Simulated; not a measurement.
A 4-atom cell of MgSe (P6_3mc) from a materials database, relaxed with r2SCAN. The symmetry is P6_3mc (No. 186, hexagonal); a = 4.223 Å, c = 6.813 Å in the conventional setting, 26.30 Å³ an atom. Mg has 4 Se at 2.57–2.58 Å; Se has 4 Mg at 2.57–2.58 Å.

The axes x, y and z are those of this cell:
```
CELL_PARAMETERS angstrom
4.22269 0.00000 0.00000
-2.11134 3.65696 0.00000
0.00000 0.00000 6.81254
ATOMIC_POSITIONS crystal
Mg 0.66667 0.33333 0.49810
Mg 0.33333 0.66667 0.99810
Se 0.66667 0.33333 0.87690
Se 0.33333 0.66667 0.37690
```

Unstrained: The PBE gap is direct at Γ: 2.661 eV. The r2SCAN gap is direct at Γ: 3.352 eV. With HSE06 the gap is 3.635 eV and direct, at Γ. Meshes: PBE 12×12×4, r2SCAN 12×12×4, HSE06 6×6×4. Strains are changes of length per length, and xy shears are angles. After each strain the atoms were relaxed again with r2SCAN within the symmetry that the strain leaves, so tilts or polar shifts that break it weren't tested; points keep the names that they have in the unstrained zone. Calculated for a static, non-magnetic cell.

Question: Estimate what uniaxial -1.82 % along y, other directions held does to the gap.

Answer: PBE: the gap goes from 2.661 to 2.752 eV (+0.091 eV). r2SCAN: the gap goes from 3.352 to 3.449 eV (+0.097 eV). HSE06: the gap goes from 3.635 to 3.734 eV (+0.099 eV). The r2SCAN energy rises by 2.0 meV an atom.

Question: Apply xy shear, engineering strain (angle) -5.99 %. How far does the gap move, against the unstrained cell?

Answer: PBE: the gap goes from 2.661 to 2.584 eV (-0.077 eV). r2SCAN: the gap goes from 3.352 to 3.273 eV (-0.079 eV). HSE06: the gap goes from 3.635 to 3.556 eV (-0.079 eV). The r2SCAN energy rises by 5.0 meV an atom.

Question: Estimate what biaxial -1.35 % in x and y, z held does to the gap.

Answer: PBE: the gap goes from 2.661 to 2.818 eV (+0.157 eV). r2SCAN: the gap goes from 3.352 to 3.519 eV (+0.167 eV). HSE06: the gap goes from 3.635 to 3.805 eV (+0.170 eV). The r2SCAN energy rises by 3.5 meV an atom.

Question: Estimate what isotropic +1.75 % on every length does to the gap.

Answer: PBE: the gap goes from 2.661 to 2.439 eV (-0.222 eV). r2SCAN: the gap goes from 3.352 to 3.113 eV (-0.239 eV). HSE06: the gap goes from 3.635 to 3.393 eV (-0.242 eV). The r2SCAN energy rises by 10.7 meV an atom.

Spin-orbit coupling is left out.

The meshes of the hybrids are coarse, so their gaps aren't converged to the digits shown.

Wall time of the runs with 4 atoms in the input: PBE single point (5 runs), 4.8 to 21 s each; r2SCAN single point (5 runs), 12 to 41 s each; HSE06 single point (5 runs), 1.7 to 3.8 min each. They ran on 4 threads of AMD EPYC 7R43 (Zen 3). Launch command: `dft run input.yaml --threads 4 --pin off --max-ram 4608MiB --backend cpu --events-out ev --progress --plain --runs-dir out`. Each time covers all that its run computed. The hosts were shared with other jobs. The program was a development build.
